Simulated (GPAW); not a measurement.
# TaN (P-6m2) in GPAW: notebook

One crystal, TaN, is run at these levels: PBE, PBEsol, PBEsol+D3; tasks: single point, relaxation of cell and atoms.

Everything below comes from runs of GPAW 26.7.0. Logs are shortened: lines on timing, memory, paths and dates and some standing lists are left out, and cuts for length are marked. The log counts tension as positive stress, the text compression.

**1. The structure**

It takes space group P-6m2 (No. 187, hexagonal). Conventional cell: a = 2.938 Å, b = 2.938 Å, c = 2.883 Å, α = 90.00°, β = 90.00°, γ = 120.00°. Around Ta (site symmetry -6m2) lie 6 N at 2.23 Å. N (site symmetry -6m2) has 6 Ta at 2.23 Å as nearest neighbours.

**2. Single point, PBE**

run.py

```python
from ase.dft.bandgap import bandgap
from ase.io import read, write
from ase.units import GPa
from gpaw import GPAW, PW

atoms = read('POSCAR')

calc = GPAW(mode=PW(600),
            xc='PBE',
            kpts={'size': (8, 8, 7), 'gamma': True},
            occupations={'name': 'fermi-dirac', 'width': 0.05},
            nbands=19,
            maxiter=120,
            txt='gpaw.txt')
atoms.calc = calc
energy = atoms.get_potential_energy()
forces = atoms.get_forces()
stress = atoms.get_stress()
calc.write('gs.gpw')
write('result.traj', atoms)
print(f'Energy: {energy:.6f} eV')
print('Forces (eV/A):')
print(forces.round(4))
print('Stress (GPa):', (stress / GPa).round(3))
print('Fermi level:', round(calc.get_fermi_level(), 4), 'eV')
print(f'Gap: {bandgap(calc)[0]:.4f} eV, direct: {bandgap(calc, direct=True)[0]:.4f} eV')
```

POSCAR

```
TaN
1.0
    2.9380000000      0.0000000000      0.0000000000
   -1.4690000000      2.5443826363      0.0000000000
    0.0000000000      0.0000000000      2.8830000000
Ta N
1 1
Direct
    0.0000000000      0.0000000000      0.5000000000
    0.6666666667      0.3333333333      0.0000000000
```

Potentials or basis: GPAW PAW data sets (gpaw-data 1.2.1), pw.

Command:

```
> OMP_NUM_THREADS=1 python run.py
```

gpaw.txt:

```text
__  _  _
 | _ |_)|_||  |
 |__||  | ||/\| - 26.7.0

Input parameters:
  mode=PW(ecut=600.0),
  kpts=MonkhorstPack(size=(8, 8, 7), gamma=True),
  maxiter=120,
  nbands=19,
  occupations=Occupations(name='fermi-dirac', width=0.05),
  xc=XC(name='PBE')

Diagonalizing LCAO Hamiltonian
Converting LCAO to pw mode

       Ta

           N

Atoms  # Å, Bohr magnetons
|   | symbol |        x |        y |        z |    initial magnetic moments |
|---|--------|----------|----------|----------|-----------------------------|
| 0 |     Ta | 0.000000 | 0.000000 | 1.441500 | ( 0.0000,  0.0000,  0.0000) |
| 1 |      N | 1.469000 | 0.848128 | 0.000000 | ( 0.0000,  0.0000,  0.0000) |

Unit cell  # Å
| periodic |         x |        y |        z |  lengths |     angles |
|----------|-----------|----------|----------|----------|------------|
|      yes |  2.938000 | 0.000000 | 0.000000 | 2.938000 |  90.000000 |
|      yes | -1.469000 | 2.544383 | 0.000000 | 2.938000 |  90.000000 |
|      yes |  0.000000 | 0.000000 | 2.883000 | 2.883000 | 120.000000 |

Number of symmetries: 12
Symmetry operations  # r_c * U_cc + t_c -> r_c
|    | kind |            matrix            |
|----|------|------------------------------|
|  0 |  σ   |  1, 1, 0,  0,-1, 0,  0, 0, 1 |
|  1 |  C2  |  1, 1, 0,  0,-1, 0,  0, 0,-1 |
|  2 |  E   |  1, 0, 0,  0, 1, 0,  0, 0, 1 |
|  3 |  σ   |  1, 0, 0,  0, 1, 0,  0, 0,-1 |
|  4 |  C3  |  0, 1, 0, -1,-1, 0,  0, 0, 1 |
|  5 |  S3  |  0, 1, 0, -1,-1, 0,  0, 0,-1 |
|  6 |  σ   |  0,-1, 0, -1, 0, 0,  0, 0, 1 |
|  7 |  C2  |  0,-1, 0, -1, 0, 0,  0, 0,-1 |
|  8 |  σ   | -1, 0, 0,  1, 1, 0,  0, 0, 1 |
|  9 |  C2  | -1, 0, 0,  1, 1, 0,  0, 0,-1 |
| 10 |  C3  | -1,-1, 0,  1, 0, 0,  0, 0, 1 |
| 11 |  S3  | -1,-1, 0,  1, 0, 0,  0, 0,-1 |

BZ-sampling:
  Number of BZ points: 448
  Number of IBZ points: 40

  Monkhorst-Pack size: [8, 8, 7]
  Monkhorst-Pack shift: [0.0625, 0.0625, 0.0]

K-points  # in reciprocal-cell coordinates
|     |                                coordinates |     weight |
|-----|--------------------------------------------|------------|
|   0 | (  0.00000000,   0.00000000,   0.00000000) | 0.00223214 |
|   1 | (  0.00000000,   0.00000000,   0.14285714) | 0.00446429 |
|   2 | (  0.00000000,   0.00000000,   0.28571429) | 0.00446429 |
|   3 | (  0.00000000,   0.00000000,   0.42857143) | 0.00446429 |
|   4 | (  0.12500000,   0.00000000,   0.00000000) | 0.01339286 |
|   5 | (  0.12500000,   0.00000000,   0.14285714) | 0.02678571 |
|   6 | (  0.12500000,   0.00000000,   0.28571429) | 0.02678571 |
|   7 | (  0.12500000,   0.00000000,   0.42857143) | 0.02678571 |
|   8 | (  0.25000000,  -0.12500000,   0.00000000) | 0.01339286 |
|   9 | (  0.25000000,  -0.12500000,   0.14285714) | 0.02678571 |
| ... |                                            |            |
|  39 | (  0.50000000,   0.50000000,   0.42857143) | 0.01339286 |

Plane wave coefficients: 728
Cutoff: 600.0 eV

Spin-components: 1 (collinear spins)
Bands:           19
Projectors:      11
Spin-degeneracy: 2
Datatype:        complex128

Parallelization:
  kpt:    1
  domain: 1
  band:   1

Density:
  Valence electrons: 18.0
  Components: 1
  Grid points: [18 18 18]
  Charge: 0.0  # |e|

Potential:
  Grid points: [18 18 18]

species:
  Ta:
    name:    Tantalum
    Z:       73.0
    valence: 13
    core:    60
    charge:  0.0  # [|e|]
    compensation charges:
      type: gauss
      rc: 0.42  # [Å]
      lmax: 2
    cutoffs:
      filter: 2.36  # [Å]
      core: 3.45  # [Å]
    projectors
    | kind |    occ | energy [eV] | rcut [Å] |
    |------|--------|-------------|----------|
    |   5s |  2.000 |     -72.790 |    1.365 |
    |   6s |  2.000 |      -5.429 |    1.365 |
    |   5p |  6.000 |     -39.427 |    1.349 |
    |   6p |  0.000 |      -1.396 |    1.349 |
    |   5d |  3.000 |      -3.603 |    1.307 |
    |    d |        |      23.609 |    1.307 |

    Using partial waves for Ta as LCAO basis

  N:
    name:    Nitrogen
    Z:       7.0
    valence: 5
    core:    2
    charge:  0.0  # [|e|]
    compensation charges:
      type: gauss
      rc: 0.18  # [Å]
      lmax: 2
    cutoffs:
      filter: 1.11  # [Å]
      core: 0.96  # [Å]
    projectors
    | kind |    occ | energy [eV] | rcut [Å] |
    |------|--------|-------------|----------|
    |   2s |  2.000 |     -18.583 |    0.603 |
    |   2p |  3.000 |      -7.089 |    0.529 |
    |    s |        |       8.629 |    0.603 |
    |    p |        |      20.123 |    0.529 |
    |    d |        |       0.000 |    0.577 |

    Using partial waves for N as LCAO basis

Reference energy: -425654.162905  # eV

eigensolver:
  PPCG
  Converge bands: occupied
  niter=2

density mixing:
  MSR1-Mixer
  Pratt-step length: 0.05
  Maximum mixing coefficient: 0.75
  Old densities: 10
  SVD Regularization: 0.005
  Good broyden scale: 1.0
  Trust region scale: 1.0
  Backstep threshold: 4.0
  History deletion threshold: 6.0
  Fourier metric: weight=20.0, sigma=0.015

occupation numbers:
  Fermi-Dirac:
    width: 0.0500  # eV

poisson solver:
  ecut: 4800.0  # eV

xc functional:
  name: PBE with 2 nearest neighbor stencil

convergence criteria:
- Maximum [total energy] change in last 3 cyles: 0.0005 eV / valence electron
- Maximum integral of absolute [dens]ity change: 0.0001 electrons / valence electron
- Maximum integral of absolute [eigenst]ate change: 4e-08 eV^2 / valence electron
maximum number of iterations: 120

SCF iterations
|iter     | |      energy | eigst |  dens |
|---------|-|-------------|-------|-------|
|iter:   1| |  -21.678769 | -0.10 |       |
|iter:   2| |  -21.277073 | -2.52 | -0.96 |
|iter:   3| |  -20.397381 | -1.70 | -1.03 |
|iter:   4| |  -20.405291 | -3.12 | -1.63 |
|iter:   5| |  -20.414476 | -3.37 | -1.86 |
|iter:   6| |  -20.414483 | -4.85 | -2.77 |
|iter:   7| |  -20.414488c| -6.76 | -3.65 |
|iter:   8| |  -20.414488c| -7.59c| -4.09c|

Converged in 8 steps
Energy contributions relative to reference atoms: (reference = -425654.162905)

Energy contributions:
  Kinetic:          20.616582
  Coulomb:         -21.570114
  Zero:             -0.178563
  External:          0.000000
  Xc:              -19.282226
  Entropy:          -0.000336
  Spinorbit:         0.000000
  ----------------------------
  Free energy:     -20.414656
  Extrapolated:    -20.414488

dipole moment: (-4.714952, -9.440780, -7.163470)  # |e|*Ang

Fermi level: 14.305
Eigenvalues  # (at kpt = [0.000, 0.000, 0.000])
| band index |      eig [eV] | occ [0-2] |
|------------|---------------|-----------|
|          0 |       -54.130 |     2.000 |
|          1 |       -20.682 |     2.000 |
|          2 |       -20.413 |     2.000 |
|          3 |       -20.413 |     2.000 |
|          4 |        -3.568 |     2.000 |
|          5 |         9.649 |     2.000 |
[... 9 lines left out ...]
|         15 |        30.521 |     0.000 |
|         16 |        30.521 |     0.000 |
|        ... |               |           |
|         18 |        37.528 |     0.000 |

No gap
No difference between direct/indirect transitions

Forces  # eV/Ang
|        x |       y |       z |
|----------|---------|---------|
| -0.00000 | 0.00000 | 0.00000 |  # Ta   0
| -0.00000 | 0.00000 | 0.00000 |  # N    1

Stress tensor  # eV/Ang^3
|        x |        y |        z |
|----------|----------|----------|
| 0.008902 | 0.000000 | 0.000000 |
| 0.000000 | 0.008902 | 0.000000 |
| 0.000000 | 0.000000 | 0.003161 |

# Writing to gs.gpw (mode='')
```

It took 25 s on 1 thread of AMD EPYC, shared host; peak memory 0.15 GiB.

What came out:

| Item | Value |
| --- | --- |
| Free energy | -20.4147 eV |
| Pressure | -1.1 GPa |
| Band gap on the k mesh | none (metal or under the smearing width) |

Stress tensor (GPa, compression positive):
```
-1.43  0.00  0.00
 0.00 -1.43  0.00
 0.00  0.00 -0.51
```

Levels at points of the mesh, in eV from the Fermi level:
| k point | band 7 | band 8 | band 9 | band 10 | band 11 | band 12 |
| --- | --- | --- | --- | --- | --- | --- |
| (0.00, 0.00, 0.00) | -4.66 | -4.29 | -3.04 | 2.10 | 3.47 | 3.47 |
| (0.50, 0.50, 0.00) | -5.29 | -3.57 | -3.29 | 2.89 | 3.90 | 5.08 |

Caveat: the cutoff is short for stress and forces, so pressures can be off by a GPa or more. The run has no spin-orbit coupling, so splittings on Ta are missing.

**3. Relaxation of cell and atoms, PBEsol**

run.py

```python
from ase import Atoms
from ase.filters import FrechetCellFilter
from ase.io import write
from ase.optimize import BFGS
from gpaw import GPAW, PW, setup_paths

setup_paths.insert(0, '.')

atoms = Atoms(['Ta', 'N'],
              cell=[[2.938, 0.0, 0.0],
                    [-1.469, 2.5443826363, 0.0],
                    [0.0, 0.0, 2.883]],
              scaled_positions=[[0.0, 0.0, 0.5],
                                [0.6666666667, 0.3333333333, 0.0]],
              pbc=True)

calc = GPAW(mode=PW(800),
            xc='PBEsol',
            kpts={'size': (9, 9, 8), 'gamma': True},
            occupations={'name': 'fermi-dirac', 'width': 0.05},
            nbands=19,
            convergence={'density': 1e-05, 'forces': 0.0001},
            maxiter=150,
            txt='gpaw.txt')
atoms.calc = calc
opt = BFGS(FrechetCellFilter(atoms), trajectory='relax.traj', logfile='-')
done = opt.run(fmax=0.02, steps=60)
calc.write('gs.gpw')
write('result.traj', atoms)
print('Converged:', done)
print('Cell:', atoms.cell.cellpar().round(4))
print('Volume:', round(atoms.get_volume(), 4))
print(atoms.get_scaled_positions().round(5))
```

Potentials or basis: PAW data sets generated in the run's folder for this functional, pw.

Command:

```
> gpaw-setup -f PBEsol N Ta
> OMP_NUM_THREADS=1 python run.py
```

It took 50 s on 1 thread of Arm Neoverse V2, shared host; peak memory 0.24 GiB.

It converged, with:

* Free energy: -21.9314 eV
* Relaxed volume: 10.62 Å³/atom
* Relaxed cell: a = 2.924 Å, b = 2.924 Å, c = 2.871 Å, α = 90.00°, β = 90.00°, γ = 120.00°
* Space group after relaxing (to 0.05 Å): P-6m2 (No. 187)
* Energy gained by relaxing: 1.8 meV/atom
* Ionic steps: 4
* Pressure after relaxing: 0.0 GPa
* Band gap on the k mesh: none (metal or under the smearing width)

Stress tensor (GPa, compression positive):
```
-0.09  0.00  0.00
 0.00 -0.09  0.00
 0.00  0.00  0.22
```

The path:
```tsv
step	energy change (eV)	largest force (eV/Å)	pressure (GPa)	volume (Å³)
1	0.0000	0.0000	-4.98	21.55
2	-0.0030	0.0000	-2.48	21.40
3	-0.0036	0.0000	0.04	21.25
4	-0.0036	0.0000	0.01	21.25
```

Final structure:
```
Ta N
1.0
     2.92354    0.00000    0.00000
    -1.46177    2.53186    0.00000
     0.00000    0.00000    2.87074
Ta N
1 1
Cartesian
  0.0000 0.0000 1.4354
  1.4618 0.8440 0.0000
```

Levels at points of the mesh, in eV from the Fermi level:
```
           k point  band 6  band 7  band 8  band 9  band 10  band 11  band 12  band 13
(0.00, 0.00, 0.00)   -4.68   -4.68   -4.34   -3.01     2.27     3.57     3.57     3.96
(0.00, 0.00, 0.50)   -9.50   -3.86   -3.86   -0.18    -0.18     2.39     3.25     3.25
```

Caveat: the real-space grid changes only in steps as the cell moves.

**4. Relaxation of cell and atoms, PBEsol+D3**

run.py: that of step 3 with these lines changed.

```diff
@@ -1,2 +1,3 @@
 from ase import Atoms
+from ase.calculators.mixing import SumCalculator
 from ase.filters import FrechetCellFilter
@@ -4,2 +5,3 @@
 from ase.optimize import BFGS
+from dftd3.ase import DFTD3
 from gpaw import GPAW, PW, setup_paths
@@ -24,3 +26,3 @@
             txt='gpaw.txt')
-atoms.calc = calc
+atoms.calc = SumCalculator([calc, DFTD3(method='pbesol', damping='d3zero')])
 opt = BFGS(FrechetCellFilter(atoms), trajectory='relax.traj', logfile='-')
```

Command:

```
> gpaw-setup -f PBEsol N Ta
> OMP_NUM_THREADS=1 python run.py
```

It took 62 s on 1 thread of Arm Neoverse V2, shared host; peak memory 0.23 GiB.

The run converged. Its results:

* Free energy: -22.5415 eV
* Relaxed volume: 10.50 Å³/atom
* Relaxed cell: a = 2.909 Å, b = 2.909 Å, c = 2.867 Å, α = 90.00°, β = 90.00°, γ = 120.00°
* Space group after relaxing (to 0.05 Å): P-6m2 (No. 187)
* Energy gained by relaxing: 7.1 meV/atom
* Ionic steps: 5
* Pressure after relaxing: 0.0 GPa
* Band gap on the k mesh: none (metal or under the smearing width)
* Dispersion energy per atom: -0.307 eV

The path:
```tsv
step	energy change (eV)	largest force (eV/Å)	pressure (GPa)	volume (Å³)
1	0.0000	0.0000	-9.02	21.55
2	-0.0110	0.0000	-4.58	21.27
3	-0.0141	0.0000	0.20	20.99
4	-0.0142	0.0000	0.07	21.00
5	-0.0142	0.0000	-0.01	21.00
```

Final structure:
```
CELL_PARAMETERS angstrom
2.90856 0.00000 0.00000
-1.45428 2.51889 0.00000
0.00000 0.00000 2.86655
ATOMIC_POSITIONS crystal
Ta 0.00000 0.00000 0.50000
N 0.66667 0.33333 0.00000
```

Levels at points of the mesh, in eV from the Fermi level:
```
           k point  band 7  band 8  band 9  band 10  band 11  band 12
(0.00, 0.00, 0.00)   -4.70   -4.41   -3.05     2.39     3.60     3.60
(0.00, 0.00, 0.50)   -3.87   -3.87   -0.19    -0.19     2.37     3.30
```

Caveat: the real-space grid changes only in steps as the cell moves; pairwise dispersion overbinds metals, which lowers pressure and volume. Spin-orbit coupling is left out, which matters for the levels of Ta.

**5. Overview**

| task | level | potentials or basis | cell | k mesh | cutoff (eV) | maxiter | convergence | optimizer | fmax | max steps | gap on the mesh (eV) | pressure (GPa) | relaxed volume (Å³/atom) |
| --- | --- | --- | --- | --- | --- | --- | --- | --- | --- | --- | --- | --- | --- |
| single point | PBE | GPAW PAW data sets (gpaw-data 1.2.1), pw | as given | 8 × 8 × 7 | 600 | 120 | default | - | - | - | none | -1.1 | - |
| relaxation of cell and atoms | PBEsol | PAW data sets generated in the run's folder for this functional, pw | relaxed | 9 × 9 × 8 | 800 | 150 | density=1e-05 forces=0.0001 | BFGS | 0.02 eV/Å | 60 | none | 0.0 | 10.62 |
| relaxation of cell and atoms | PBEsol+D3 | PAW data sets generated in the run's folder for this functional, pw | relaxed | 9 × 9 × 8 | 800 | 150 | density=1e-05 forces=0.0001 | BFGS | 0.02 eV/Å | 60 | none | 0.0 | 10.50 |

Alike in all rows: no spin polarisation; smearing fermi-dirac 0.05 eV.

Caveats: the real-space grid changes only in steps as the cell moves (some runs); the cutoff is short for stress and forces, so pressures can be off by a GPa or more (some runs); pairwise dispersion overbinds metals, which lowers pressure and volume (some runs).

Absolute energies hang on the potentials; compare differences alone.
